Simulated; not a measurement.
Method: DFT PBE, scalar-relativistic, plane waves, PAW. Cutoff 420 eV, Γ-centred meshes of about 0.25 Å⁻¹ or finer for metals and 0.3 Å⁻¹ for insulators (2π included), Gaussian smearing. No spin polarisation.

These are static total energies at zero pressure.

Two relaxed structures of ZrSi2:

A. Space group Imma (No. 74), orthorhombic, a = 4.011 Å, b = 6.077 Å, c = 8.168 Å. Zr is surrounded by 10 Si at 2.78–2.98 Å and 4 Zr at 3.33–3.37 Å; around Si lie 2 Si at 2.36–2.45 Å, 2 Si at 2.65 Å and 5 Zr at 2.78–2.98 Å.

B. Space group Cmcm (No. 63), orthorhombic, a = 3.697 Å, b = 14.798 Å, c = 3.686 Å. Zr is surrounded by 10 Si at 2.72–2.98 Å; Si on its first site is surrounded by 2 Si at 2.42 Å, 4 Zr at 2.72 Å and 2 Zr at 2.98 Å; Si on its second site has 4 Si at 2.61 Å and 4 Zr at 2.82–2.83 Å.

Problem. Which is lower in energy, and by how much?

Solution. B is lower, by 196 meV/atom. A has space group Imma (No. 74), 16.6 Å³/atom and no gap on its mesh; B has space group Cmcm (No. 63), 16.8 Å³/atom and no gap. A and B both hold Si–Si chains. Both come from trial cells of a structure search. B has the structure into which a cell as deposited in COD relaxes.

Trial moments fell under 0.15 μB along the way in Imma and Cmcm; another start might hold them. With atoms moved at random, B came back. A had no clear such test and can be a saddle point.

Wall-clock times, where recorded: PBE single point (2 runs, 6 atoms), 21 to 25 s each on one thread; PBE cell relaxation (4 runs, 6 atoms), 76 s to 1.7 min each on one thread; PBE phonon run, 12 min on 3 threads. They ran on Arm Neoverse V2. Each time covers all that its run computed. The hosts were shared, and the program was a development build.
